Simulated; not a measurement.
Crystal: AgI.

```
I Ag
1.0
     0.00000    3.23650    3.23650
     3.23650    0.00000    3.23650
     3.23650    3.23650    0.00000
I Ag
1 1
Direct
  0.75000 0.75000 0.75000
  0.00000 0.00000 0.00000
```

Measurements of this composition are mostly on another form, of space group No. 229.

Base run:

- Program: an electronic-structure code
- Functional: PBE
- Potentials or basis: all-electron LAPW, scalar-relativistic
- Cutoff: 251 eV (chosen from the basis error)
- Basis error allowed: 0.001 eV/atom
- k mesh: 7 × 7 × 7
- Occupations: fermi-dirac, width 0.05 eV
- Spin: no spin polarisation
- Hubbard terms: Ag d U = 2 eV

Its results: band gap on the k mesh 1.59 eV, direct; pressure 2.5 GPa.

The run is repeated on the same cell with these changes: hubbard terms from Ag d U = 2 eV to Ag d U = 3 eV. What comes out?

Band gap on the k mesh 1.70 eV, direct; pressure 2.7 GPa.

Caveats: U is the effective U less J, on atomic orbitals that reach past the spheres; spin-orbit coupling is left out, which moves the levels of the heavy elements.

Timing: two timed runs behind this (inputs of 2 atoms) took 12 s of wall time each, on one thread of Arm Neoverse V2. Launch command: `dft run input.yaml --threads 1 --pin off --max-ram 3072MiB --backend cpu --events-out ev --progress --plain --runs-dir out`. The hosts were shared, and the program was a development build.
